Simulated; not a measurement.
**SnSb: a single-point run**

Aim: a sound single-point run of SnSb. The structure is shown as the input types it.

Method: DFT, LDA, all-electron LAPW, Dirac equation with spin-orbit coupling; levels and slopes on a fine mesh.

1 further run of the same task is left out (it didn't finish).

**1. The structure to begin with**

The structure is cubic, space group Fm-3m (No. 225). Conventional cell: a = 6.043 Å, b = 6.043 Å, c = 6.043 Å, α = 90.00°, β = 90.00°, γ = 90.00°. Sn (site symmetry m-3m) has 6 Sb at 3.02 Å as nearest neighbours. Sb (site symmetry m-3m) is surrounded by 6 Sn at 3.02 Å.

Coordinates:

```
Sn Sb
1.0
     0.00000    3.02136    3.02136
     3.02136    0.00000    3.02136
     3.02136    3.02136    0.00000
Sn Sb
1 1
Cartesian
  0.0000 0.0000 0.0000
  3.0214 3.0214 3.0214
```

**2. Running it**

input.yaml reads:

```yaml
crystal:
  lattice:
    - [0.0, 3.02136174996, 3.02136174996]
    - [3.02136174996, 0.0, 3.02136174996]
    - [3.02136174996, 3.02136174996, 0.0]
  atoms:
    - { symbol: Sn, position: [0.0, 0.0, 0.0] }
    - { symbol: Sb, position: [0.5, 0.5, 0.5] }
kpoints:
  mp_grid: { grid: [10, 10, 10] }
scf:
  occupations: { method: fermi_dirac, width: 0.05 }
  convergence: { dr2_threshold: 1.0e-16 }
  max_iter: 80
hamiltonian:
  xc: lda
  pseudopotentials: { kind: all_electron, lapw: { basis_error: 0.001 } }
magnetization:
  noncollinear: true
  spin_orbit: true
output:
  forces: true
  stress: true
  eigenvalues: true
  eigenstates:
    nscf_kmesh: { grid: [12, 12, 12] }
    de_dk: true
    e_range: [-14, 14]
checkpoint:
  write: ck
  write_wavefunctions: false
```

Run with:

```console
dft run input.yaml --threads 1 --pin off --max-ram 3072MiB --backend cpu --events-out ev --progress --plain --runs-dir out
```

Q: Will this input give a usable result? If not, why, and what should change?

The program finished normally. Convergence says nothing about whether the input makes sense.

Look at the input: scf.convergence.dr2_threshold is 1.0e-16. What could go wrong: threshold needlessly tight. Once met, so tight a threshold does no harm; it costs cycles.

To check: delete scf.convergence.dr2_threshold (the default then holds).

Time and hardware: of two timed runs behind this (inputs of 2 atoms), the shorter took 2.5 min of wall time and the longer 3.1 min, on one thread of Intel Xeon Platinum 8375C (Ice Lake). Of these: LDA band structure with spin-orbit coupling, 2.5 min. The hosts were shared with other jobs. The program was a development build.
